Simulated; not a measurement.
Input and command of a calculation (plane waves; scalar-relativistic PAW potentials unless the input names others):

```yaml
crystal:
  lattice:
    - [0.0, 3.3887568635, 3.3887568635]
    - [3.3887568635, 0.0, 3.3887568635]
    - [3.3887568635, 3.3887568635, 0.0]
  atoms:
    - { symbol: Tl, position: [0.0, 0.0, 0.0] }
    - { symbol: Br, position: [0.5, 0.5, 0.5] }
basis:
  ecutwfc: 420
kpoints:
  mp_grid: { grid: [6, 6, 6] }
hamiltonian:
  xc: pbe
  dispersion: d3bj
scf:
  occupations: { method: gaussian, width: 0.05 }
  convergence: { dr2_threshold: 1.0e-09 }
  n_extra_bands: 1
output:
  forces: true
  eigenvalues: true
  stress: true
```

```bash
dft run input.yaml --threads 1 --pin off --max-ram 2560MiB --backend cpu --events-out ev --progress --plain --runs-dir out
```

Abridged log:
```
Warning: output.stress: scf.convergence.dr2_threshold = 1e-9 eV is looser than the 2e-10 eV advised for a printed stress (1e-10 eV for each atom of the cell: 2). ...
Basis set: ecut = 420 eV, 1471 PW (Γ), exchange–correlation on 72×72×72 points (8 copies of the dense FFT grid, shifted against one another)
Bands: 11, of which v1, the nominal top of the filled ones, is band 10 counted from 1 (9 counted from 0)
Symmetry: 48 space group operations
k-points: 16 of 216
SCF iter   1: F=—  HF=-14229.581475 eV  |F-HF|=—  |Δ(HF+E_count)|=         —  Δρ=6.47e-4  dr2=2.76e-4  ethr=1.77e-3  ⟨swp⟩=5.9  Hψ=1010  notcnv=0
SCF iter   2: F=—  HF=-14229.580050 eV  |F-HF|=—  |Δ(HF+E_count)|=   1.43e-3  Δρ=2.79e-4  dr2=1.38e-4  ethr=1.38e-6  ⟨swp⟩=3.0  Hψ=598  notcnv=0
SCF iter   3: F=—  HF=-14229.580056 eV  |F-HF|=—  |Δ(HF+E_count)|=   6.52e-6  Δρ=1.19e-4  dr2=1.21e-5  ethr=6.90e-7  ⟨swp⟩=2.0  Hψ=226  notcnv=0
SCF iter   4: F=—  HF=-14229.580129 eV  |F-HF|=—  |Δ(HF+E_count)|=   7.21e-5  Δρ=5.62e-5  dr2=4.18e-6  ethr=6.05e-8  ⟨swp⟩=2.0  Hψ=336  notcnv=0
SCF iter   5: F=—  HF=-14229.580136 eV  |F-HF|=—  |Δ(HF+E_count)|=   7.01e-6  Δρ=1.36e-5  dr2=2.10e-7  ethr=2.09e-8  ⟨swp⟩=2.0  Hψ=244  notcnv=0
SCF iter   6: F=—  HF=-14229.580134 eV  |F-HF|=—  |Δ(HF+E_count)|=   1.90e-6  Δρ=3.20e-6  dr2=1.37e-8  ethr=1.05e-9  ⟨swp⟩=2.8  Hψ=337  notcnv=0
SCF iter   7: F=—  HF=-14229.580134 eV  |F-HF|=—  |Δ(HF+E_count)|=   2.27e-9  Δρ=1.14e-6  dr2=1.70e-9  ethr=6.87e-11  ⟨swp⟩=2.6  Hψ=315  notcnv=0
SCF iter   8: F=-14229.580134 eV  HF=-14229.580134 eV  |F-HF|=9.82e-11  |Δ(HF+E_count)|=  4.37e-10  Δρ=3.27e-7  dr2=1.46e-10  ethr=5.00e-12  ⟨swp⟩=4.2  Hψ=716  notcnv=0
WARN: dispersion: an atom stands within reach of a switch of its C6 between two reference coordination numbers of its element: through that C6 alone, e_disp changes by 0.025 eV or more while the distances to its neighbours run over a stretch of 0.05 Å that contains this geometry (sites counted from 0 in the run's list of atoms or, in a supercell that it derives, in that cell's: here a list of 2) — site 0 (Tl): coordination number 2.232 (about 1.91 to 2.56 with every neighbour 0.05 Å farther or nearer), switch near 2.436 between the references 1.930 (weight 0.84) and 2.942 (weight 0.16), e_disp ...
SCF 1 converged in 8 iterations: F = -14229.580134 eV  dr2 = 1.46e-10
SCF converged after 8 iterations
Free energy (F): -14229.580134 eV
Harris-Foulkes:  -14229.580134 eV  (|F-HF|=9.82e-11)
Internal energy: -14229.580134 eV  (E = F + TS)
E sigma→0 (E₀):  -14229.580134 eV
Fermi energy:    4.323155 eV
  E_disp       = -0.483395  (pairwise vdW)
--- Forces (eV/Å), atoms counted from 1 ---
  atom   1  Tl     0.00000000     0.00000000     0.00000000
  atom   2  Br     0.00000000     0.00000000     0.00000000
--- Stress (GPa, compression-positive) ---
       -0.002087       0.000000       0.000000
        0.000000      -0.002087       0.000000
        0.000000       0.000000      -0.002087
  P = ⅓ Tr σ = -0.0021 GPa (-0.021 kbar)
```

Apart from outputs, the input differs from a reference run on usual settings in scf.convergence.dr2_threshold: not typed → 1e-09; scf.n_extra_bands: not typed → 1. The reference, at the same geometry, gave pressure 0.00 GPa, largest force 0.000 eV/Å, gap on the mesh 2.31 eV. This run converged in 8 SCF iterations (reference: 8) with an energy at zero smearing within 0.01 meV/atom of the reference's, pressure 0.00 GPa, largest force 0.000 eV/Å, gap on the mesh 2.31 eV.

It took 1.5 s on 1 thread of Arm Neoverse V1, on a shared host, peak memory 0.31 GiB.